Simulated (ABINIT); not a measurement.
Ag2S:

```xyz
3
Lattice="0.0000 3.1240 3.1240 3.1240 0.0000 3.1240 3.1240 3.1240 0.0000" Properties=species:S:1:pos:R:3 pbc="T T T"
Ag    1.5620    1.5620    1.5620
Ag    4.6860    4.6860    4.6860
S     0.0000    0.0000    0.0000
```

The cell is a database's computed one.

Program: ABINIT 10.8.3 (patched build). Alike in all runs: task single point; no spin polarisation; cell as given; cutoff (eV) 544; smearing fermi-dirac 0.05 eV.

Order these runs on this cell by their pressure, lowest first.
A. level PBEsol; potentials or basis JTH PAW PBE v2.0; k mesh 9 × 9 × 9
B. level LDA; potentials or basis JTH PAW LDA v2.0; k mesh 6 × 6 × 6
C. level PBE; potentials or basis JTH PAW PBE v2.0; k mesh 9 × 9 × 9

B (-8.0 GPa), A (-5.1 GPa), C (-0.3 GPa).

Caveats: the PAW data sets were made with another functional, which shifts forces and pressure a little (some runs).

Wall time of the runs with 3 atoms in the input: LDA single point, 16 s; PBE single point, 40 s; PBEsol single point, 42 s. They ran on one thread of Arm Neoverse V2. Each time covers all that its run computed. The hosts were shared with other jobs, which can slow a run.
